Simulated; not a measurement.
The geometry is COD entry 7109246, unchecked; take it as a test cell.

A run on AgO: DFT, PBE, all-electron LAPW, scalar-relativistic. The input:

```yaml
crystal:
  lattice:
    - [0.0, 2.408, 2.408]
    - [2.408, 0.0, 2.408]
    - [2.408, 2.408, 0.0]
  atoms:
    - { symbol: Ag, position: [0.0, 0.0, 0.0] }
    - { symbol: O, position: [0.75, 0.75, 0.75] }
kpoints:
  mp_grid: { grid: [9, 9, 9] }
scf:
  occupations: { method: fermi_dirac, width: 0.02 }
hamiltonian:
  xc: pbe
  pseudopotentials:
    kind: all_electron
    lapw: { basis_error: 0.0005, muffin_tin_radii: { Ag: 1.168, O: 1.168 } }
output:
  forces: true
  stress: true
  eigenvalues: true
```

Question: Can this result be used?

Answer: No. The input was rejected before any iteration. The typed spheres overlap: twice 1.168 Å exceeds the shortest distance, 2.085 Å; smaller radii, or none typed, cure it. It says:
```
Error: `kind: all_electron` solves this crystal on LAPW (the input types lapw, or this build lists no dataset of some species for it), and no LAPW basis is found for it: the given muffin-tin radii of O and Ag, or the smallest supported ones, add up to 2.336 Å, and 2.085 Å are free between these atoms; give smaller radii, or leave one out; where each species has a listed dataset, leave lapw and dirac_shells out and run without spin–orbit coupling, or set another kind (and leave the keys of all_electron out)
```
 The same cell converged in the base run, which differs by not having this change: all sphere radii typed as 1.168 A.
